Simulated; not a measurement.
## GaP, space group P6_3mc: the levels without and with spin-orbit coupling, step by step

With the program's Python interface.

At the Python prompt:
```pycon
>>> import warnings
>>> import dft as az
>>> from pymatgen.core import Lattice, Structure
>>> from pymatgen.io.ase import AseAtomsAdaptor
>>> config = {
...     'xc': 'pbesol',
...     'ecut': 420,
...     'mesh': (6, 6, 4),
...     'filling': 'fixed',
... }
>>> warnings.simplefilter('ignore', az.DeckWarning)
>>> pmg_structure = Structure(
...     Lattice([(3.841719, 0.0, 0.0), (-1.920859, 3.327026, 0.0), (0.0, 0.0, 6.332933)]),
...     ['Ga', 'Ga', 'P', 'P'],
...     [
...         (2 / 3, 1 / 3, 0.500054),
...         (1 / 3, 2 / 3, 5.4e-05),
...         (2 / 3, 1 / 3, 0.873946),
...         (1 / 3, 2 / 3, 0.373946),
...     ],
... )
>>> xtal = az.Crystal.from_ase(AseAtomsAdaptor.get_atoms(pmg_structure))
>>> model = (
...     xtal.calculation()
...     .functional(config['xc'])
...     .basis(config['ecut'])
...     .kpoints(*config['mesh'])
...     .occupations(config['filling'])
...     .band_table()
... )
>>> for label, variant in (('scalar-relativistic', model), ('spin-orbit', model.spin(soc=True))):
...     rep = variant.run(threads=1).report
...     zero = rep['band_edges_ev'][0] if rep.get('band_edges_ev') else rep['fermi_energy_ev']
...     near = [round(e - zero, 3) for e in rep['eigenvalues_ev'][0] if abs(e - zero) < 2]
...     print(label)
...     print('  band edges (eV):', [round(e, 3) for e in rep.get('band_edges_ev') or []] or 'none reported')
...     print('  levels at k =', rep['kpoints_frac'][0], 'within 2 eV of the zero:', near)
...
scalar-relativistic
  band edges (eV): [7.102, 8.372]
  levels at k = [0.0, 0.0, 0.0] within 2 eV of the zero: [-1.257, -1.257, -0.187, -0.0, 0.0, 1.27, 1.758]
spin-orbit
  band edges (eV): [7.129, 8.372]
  levels at k = [0.0, 0.0, 0.0] within 2 eV of the zero: [-1.32, -1.32, -1.25, -1.25, -0.225, -0.225, -0.046, -0.046, -0.0, 0.0, 1.242, 1.242, 1.731, 1.731]
```

Reading the output:
- The computed bands are complete only to about 2.9 eV above the Fermi level.
- The structure comes from a database of computed cells and needn't be a stable or known phase.
- Gaps and levels are Kohn-Sham values on a finite set of k-points.
- With spin-orbit coupling each level holds one electron and, with inversion or at time-reversal points, comes in pairs; a window in energy can cut a split set.
- Processor time in the engine: 15 s on 1 thread of Intel(R) Xeon(R) Processor @ 2.30GHz, with other jobs on the host, peak memory 0.79 GiB.
